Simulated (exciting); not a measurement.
Write the native input for exciting sodium that does the following.

* Task: band structure
* Functional: LDA
* Potentials or basis: all-electron LAPW+lo, shipped species files, valence relativity iora*
* rgkmax: 8.5
* k mesh: 9 × 9 × 9
* Occupations: fermi-dirac, width 0.05 eV
* Spin: no spin polarisation
* outputlevel: normal
* gmaxvr (cutoff of density and potential): 14 1/bohr
* lmaxapw (and lmaxmat): 10
* lmaxvr: 8
* nempty: 14
* Valence relativity: iora*
* epsengy: 1e-05 Ha
* epspot: 1e-05 Ha
* maxscl: 60
* Muffin-tin radii: Sc 2.0, S 1.9 bohr

Crystal: ScS.

```
CELL_PARAMETERS angstrom
0.00000 2.58300 2.58300
2.58300 0.00000 2.58300
2.58300 2.58300 0.00000
ATOMIC_POSITIONS crystal
Sc 0.50000 0.50000 0.50000
S 0.00000 0.00000 0.00000
```

The input as run:

input.xml

```xml
<input>
  <title>ScS</title>
  <structure speciespath="./" tshift="false">
    <crystal scale="1">
      <basevect>0.000000000000 4.881162579908 4.881162579908</basevect>
      <basevect>4.881162579908 0.000000000000 4.881162579908</basevect>
      <basevect>4.881162579908 4.881162579908 0.000000000000</basevect>
    </crystal>
    <species speciesfile="Sc.xml" rmt="2">
      <atom coord="0.500000000000 0.500000000000 0.500000000000"/>
    </species>
    <species speciesfile="S.xml" rmt="1.9">
      <atom coord="0.000000000000 0.000000000000 0.000000000000"/>
    </species>
  </structure>
  <groundstate do="fromscratch" ngridk="9 9 9" rgkmax="8.5" gmaxvr="14" lmaxapw="10" lmaxmat="10" lmaxvr="8" xctype="LDA_PW" stype="Fermi Dirac" swidth="0.00183747" nempty="14" ValenceRelativity="iora*" epsengy="1e-05" epspot="1e-05" maxscl="60" outputlevel="normal"/>
  <properties>
    <bandstructure>
      <plot1d>
        <path steps="80">
          <point coord="0 0 0" label="G"/>
          <point coord="0.5 0 0.5" label="X"/>
          <point coord="0.5 0.25 0.75" label="W"/>
          <point coord="0.375 0.375 0.75" label="K"/>
          <point coord="0 0 0" label="G"/>
          <point coord="0.5 0.5 0.5" label="L"/>
          <point coord="0.625 0.25 0.625" label="U"/>
          <point coord="0.5 0.25 0.75" label="W"/>
          <point coord="0.5 0.5 0.5" label="L"/>
          <point coord="0.375 0.375 0.75" label="K" breakafter="true"/>
          <point coord="0.625 0.25 0.625" label="U"/>
          <point coord="0.5 0 0.5" label="X"/>
        </path>
      </plot1d>
    </bandstructure>
    <chargedensityplot>
      <plot3d>
        <box grid="19 19 19">
          <origin coord="0 0 0"/>
          <point coord="1 0 0"/>
          <point coord="0 1 0"/>
          <point coord="0 0 1"/>
        </box>
      </plot3d>
    </chargedensityplot>
    <elfplot>
      <plot3d>
        <box grid="19 19 19">
          <origin coord="0 0 0"/>
          <point coord="1 0 0"/>
          <point coord="0 1 0"/>
          <point coord="0 0 1"/>
        </box>
      </plot3d>
    </elfplot>
    <exccplot>
      <plot3d>
        <box grid="19 19 19">
          <origin coord="0 0 0"/>
          <point coord="1 0 0"/>
          <point coord="0 1 0"/>
          <point coord="0 0 1"/>
        </box>
      </plot3d>
    </exccplot>
  </properties>
</input>
```

Potentials or basis: all-electron LAPW+lo, shipped species files, valence relativity iora*.

The run is started by

```bash
$ OMP_NUM_THREADS=1 exciting_smp
```

It gave:

| Property | Result |
| --- | --- |
| Band gap on the k mesh | none (metal or under the smearing width) |
| All electrons inside the program's atomic spheres | Sc 18.51; S 13.64 (radii Sc 2.0, S 1.9 bohr) |

Caveat: the log's total energy holds no entropy term; the free energy is that total less TS from the occupations.

Run time: 120 s on 1 thread of Arm Neoverse V1, with other jobs on the host, peak memory 0.13 GiB.
